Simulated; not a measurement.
# MoSe$_{2}$ under compression and expansion

```yaml
crystal:
  lattice:
    - [1.64600, 0.95032, 6.46400]
    - [-1.64600, 0.95032, 6.46400]
    - [0.00000, -1.90064, 6.46400]
  atoms:
    - { symbol: Mo, position: [0.66670, 0.66670, 0.66670] }
    - { symbol: Se, position: [0.25037, 0.25037, 0.25037] }
    - { symbol: Se, position: [0.41670, 0.41670, 0.41670] }
```

The cell comes from COD entry 1528933, which wasn't checked; take it as a given geometry.

All numbers are computed: DFT, PBEsol, all-electron LAPW, scalar-relativistic; DFT, PBEsol, PAW with the program's default frozen-core files, scalar-relativistic.

For LAPW: a Γ-centred 14×14×14 k mesh, Fermi–Dirac smearing of 0.08 eV, basis error target 0.5 meV/atom, no spin polarisation. PAW takes a cutoff of 420 eV at this cell (files made with PBE, cores remade for this functional). The runs share mesh, smearing and spin set-up. Plane-wave (PAW) pressures include the program's estimate of the Pulay term.

The cell above is scaled evenly, with fractional coordinates and shape held.

```
V/V(cell)  V (Å³/atom)  P, LAPW (GPa)  P, PAW (GPa)  gap on the k mesh, LAPW (eV)  free energy over the lowest listed, PAW (meV/atom)
   0.9400       19.009          12.86         12.85                          0.86                                                61.4
   0.9600       19.413           9.18          9.16                          0.87                                                33.7
   0.9800       19.818              ?             ?                             ?                                                   ?
   0.9900       20.020           4.34          4.33                          0.89                                                 8.4
   1.0000       20.222           2.89          2.88                          0.90                                                 3.8
   1.0100       20.425           1.52          1.51                          0.91                                                 1.1
   1.0200       20.627           0.22          0.21                          0.91                                                 0.0
   1.0400       21.031          -2.18         -2.19                          0.91                                                 2.5
   1.0600       21.436          -4.34         -4.34                          0.90                                                10.8
```

Problem. Fill in the row V/V(cell) = 0.9800.

Solution. P, LAPW (GPa) = 5.87, P, PAW (GPa) = 5.86, gap on the k mesh, LAPW (eV) = 0.89, free energy over the lowest listed, PAW (meV/atom) = 14.8.

Problem. What do Birch–Murnaghan fits to the pressures give?

Solution. LAPW: V0 = 20.66 Å³/atom, B0 = 128 GPa, B0′ = 4.4; PAW: V0 = 20.66 Å³/atom, B0 = 128 GPa, B0′ = 4.4.

PAW's V0 lies -0.01 % from the all-electron value and its B0 0.0 %. With shape and internal coordinates held, B0 is an upper bound to the relaxed modulus.

Time and hardware: 18 timed runs behind this (inputs of 3 atoms) took 20 s to 11 min of wall time each (median 3.1 min), on one thread of Arm Neoverse V1 or Intel Xeon 6975P-C (Granite Rapids). Launch command: `dft run input.yaml --threads 1 --pin off --max-ram 4096MiB --backend cpu --events-out ev --progress --plain --runs-dir out`. The hosts were shared, so the times are rough. The program was a development build.
